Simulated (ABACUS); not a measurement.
The system is DyN.

```
CELL_PARAMETERS angstrom
0.00000 2.45250 2.45250
2.45250 0.00000 2.45250
2.45250 2.45250 0.00000
ATOMIC_POSITIONS crystal
Dy 0.00000 0.00000 0.00000
N 0.50000 0.50000 0.50000
```

- Program: ABACUS 3.10.1
- Task: single point
- Functional: PBE
- Potentials or basis: PseudoDojo NC SR 0.4.1 PBE standard, lanthanides 3+ (f in core)
- Cutoff: 1361 eV
- Density cutoff: 5442 eV
- Basis: DZP LCAO (the cutoffs set its grid)
- k mesh: 9 × 9 × 9
- Occupations: fermi-dirac, width 0.05 eV
- Spin: collinear spin, ferromagnetic start
- Starting moments: [1.0, 1.0] μB

On this cell: largest force zero by symmetry; net moment 0.00 μB per cell; band gap on the k mesh 0.08 eV, indirect (least direct gap 0.46 eV).

The same run follows on a disturbed copy (atoms moved at random, drawn with an rms of 0.05 Å):

```
CELL_PARAMETERS angstrom
0.00000 2.45250 2.45250
2.45250 0.00000 2.45250
2.45250 2.45250 0.00000
ATOMIC_POSITIONS crystal
Dy 0.00670 0.98792 0.01786
N 0.49428 0.49823 0.49519
```

**Question.** What changes?

**Answer.** The energy moves by +1.5 meV/atom; largest force 0.116 eV/Å; net moment 0.00 μB per cell; band gap on the k mesh 0.20 eV, indirect (least direct gap 0.53 eV).

Forces on the atoms (eV/Å):
```
Dy  -0.021 -0.114 -0.003
N    0.021  0.114  0.003
```

Caveats: the atomic orbitals were generated for these runs and aren't a published set; the magnetic or orbital state may not be the lowest; all typed moments are zero, and the program then starts from 1 μB on every atom; spin-orbit coupling is left out, which moves the levels of the heavy elements; an odd mesh through Γ misses points on the zone boundary, where band edges often lie; the 4f electrons are frozen in the core as for a trivalent ion, so they carry no moment and show no levels.

Time and hardware: of two timed runs behind this (PBE single point; inputs of 2 atoms), the shorter took 23 s of wall time and the longer 39 s, on 4 MPI ranks of Intel Xeon at 2.8 GHz (Skylake/Cascade Lake). Launch command: `OMP_NUM_THREADS=1 mpirun -np 4 abacus > log`. The hosts were shared with other jobs.
